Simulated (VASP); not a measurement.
## TePdSe under changes of volume

One of the cells (22.840 Å³/atom); the others are scaled copies at fixed shape and fractional positions:

```
CELL_PARAMETERS angstrom
3.95345 0.00000 0.00000
-1.97673 3.42379 0.00000
0.00000 0.00000 5.06220
ATOMIC_POSITIONS crystal
Te 0.00000 0.00000 0.73055
Pd 0.33333 0.66667 0.00891
Se 0.66667 0.33333 0.26054
```

The cell comes from a database or a generator and needn't be the stable form of this composition.

```yaml
Program: VASP 6.6.1
Functional: PBEsol
Potentials_or_basis: VASP PAW PBE potentials, release 64 (Te, Pd, Se)
Cutoff: 520 eV
k_mesh: 8 × 8 × 5
Occupations: fermi-dirac, width 0.05 eV
Spin: no spin polarisation
```

| volume (Å³/atom) | energy over the lowest point (meV/atom) | pressure (GPa) | largest force (eV/Å) |
| --- | --- | --- | --- |
| 21.049 | ? | ? | ? |
| 21.497 | 0.00 | 1.1 | 0.338 |
| 21.945 | 0.02 | -1.1 | 0.150 |
| 22.840 | 16.47 | -4.7 | 0.228 |
| 23.288 | 31.63 | -6.2 | 0.335 |
| 23.736 | 50.71 | -7.5 | 0.444 |

Problem. What does the run at 21.049 Å³/atom give?

Solution. Energy over the lowest point 6.39 meV/atom; pressure 3.5 GPa; largest force 0.545 eV/Å.

Worked out: A Birch-Murnaghan fit of order 3 (a polynomial in V^(-2/3)) to the other rows has its minimum at 21.72 Å³/atom with B0 = V·E''(V) = 105 GPa and B' = 5.1 at fixed shape and positions, which overstates the stiffness. It gives 6.44 meV/atom at 21.049 Å³/atom, against the run's 6.39, and -dE/dV = 3.6 GPa, against 3.5.

Energies are extrapolated to zero smearing.

Caveats: the PAW data sets were made with another functional, which shifts forces and pressure a little.

Time and hardware: 6 timed runs behind this (PBEsol equation of state; inputs of 3 atoms) took 45 to 60 s of wall time each (median 53 s), on one MPI rank of Intel Xeon Platinum 8259CL (Skylake/Cascade Lake). Launch command: `mpirun -np 1 vasp_std > vasp.out`. The hosts were shared, so the times are rough.
